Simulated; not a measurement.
# Si: changes ranked by their effect on the pressure

```
CELL_PARAMETERS angstrom
0.00000 2.71547 2.71547
2.71547 0.00000 2.71547
2.71547 2.71547 0.00000
ATOMIC_POSITIONS crystal
Si 0.50000 0.50000 0.50000
Si 0.75000 0.75000 0.75000
```

Atom numbers follow the list: Si1, Si2.

The cell is a measured one (Crystallography Open Database entry 9011998); the temperature and pressure of the measurement aren't taken into account, and nothing was relaxed.

All numbers below come from an electronic-structure code, DFT, PBE, all-electron LAPW, scalar-relativistic.

Numerical set-up: a Γ-centred 11×11×11 k mesh, Fermi–Dirac smearing of 0.08 eV, basis error target 0.25 meV/atom, no spin polarisation.

In this reference run the pressure is 2.0 GPa (positive in compression). Each change below is made alone, on the same k mesh, with fractional coordinates held unless an atom is moved; x, y and z are the Cartesian axes.

Problem. Order the changes by the shift of the pressure, most negative first.
A. volume scaled by 0.98
B. equal xy, yz and zx engineering shear strains of +2 %
C. functional r2scan
D. volume scaled by 1.01
E. volume scaled by 1.03
F. volume scaled by 1.02

Solution. E (-2.7 GPa), F (-1.8 GPa), C (-1.3 GPa), D (-0.9 GPa), B (+0.1 GPa), A (+2.0 GPa).

Timing: 7 timed runs behind this (inputs of 2 atoms) needed 5.1 to 16 s of wall time each (median 7 s), on one thread of Intel Xeon Platinum 8488C (Sapphire Rapids), where recorded. Some hosts were shared, so the times are rough. The program was a development build.
